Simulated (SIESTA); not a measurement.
Crystal: SnP.

```
CELL_PARAMETERS angstrom
4.07270 0.00000 0.00000
0.45082 4.04767 0.00000
-2.26176 -2.02384 2.71577
ATOMIC_POSITIONS crystal
Sn 0.98852 0.01258 0.00128
P 0.57752 0.56686 0.99011
```

The cell comes from a database or a generator and needn't be the stable form of this composition.

The cell isn't the ideal one: atoms moved at random, drawn with an rms of 0.05 Å.

- Program: SIESTA 5.4.2
- Task: relaxation of the atoms
- Functional: PBEsol
- Potentials or basis: PseudoDojo 0.5 standard (PBE files)
- Basis: DZ (energy shift 0.002 Ry)
- Grid cutoff: 500 Ry
- Energy shift: 0.002 Ry
- k mesh: 10 × 10 × 10
- Occupations: fermi-dirac, width 0.05 eV
- Spin: no spin polarisation

At the start: pressure 4.7 GPa; volume 22.38 Å³/atom.

**Question.** Where does the relaxation end?

**Answer.** Over 15 steps the energy falls by 27.7 meV/atom; space group I4mm (No. 107, to 0.05 Å).

Step by step:
```
step  energy change (eV)  largest force (eV/Å)  pressure (GPa)
   1              0.0000                0.7997            4.67
   2             -0.0120                0.6961            4.46
   3             -0.0301                0.5175            4.11
   4             -0.0465                0.3004            3.71
   5             -0.0548                0.0794            3.34
   6             -0.0531                0.1412            3.11
   7             -0.0532                0.1382            3.11
   8             -0.0534                0.1324            3.12
   9             -0.0536                0.1238            3.13
  10             -0.0540                0.1125            3.14
  11             -0.0543                0.0989            3.16
  12             -0.0547                0.0831            3.18
  13             -0.0550                0.0654            3.20
  14             -0.0552                0.0443            3.23
  15             -0.0554                0.0200            3.26
```

Final structure:
```cif
data_structure
_symmetry_space_group_name_H-M 'P 1'
_symmetry_Int_Tables_number 1
_cell_length_a 4.0727
_cell_length_b 4.0727
_cell_length_c 4.0727
_cell_angle_alpha 123.735
_cell_angle_beta 123.735
_cell_angle_gamma 83.645
_cell_volume 44.77
loop_
_atom_site_label
_atom_site_type_symbol
_atom_site_fract_x
_atom_site_fract_y
_atom_site_fract_z
_atom_site_occupancy
Sn1 Sn 0.00372 0.01025 0.99565 1
P1 P 0.56233 0.56920 0.99575 1
```

Caveat: the basis has no polarisation orbitals; semicore shells carry a single zeta, which can move pressures by several GPa and volumes by a few percent; the potentials were made for another functional, which shifts forces and pressure; the basis of atomic orbitals isn't converged, which shifts pressures, moduli and gaps.

Time and hardware: the PBEsol relaxation behind this (2 atoms in its input) took 2.6 min of wall time on one thread of Arm Neoverse V2. The host was shared with other jobs, which can slow a run.
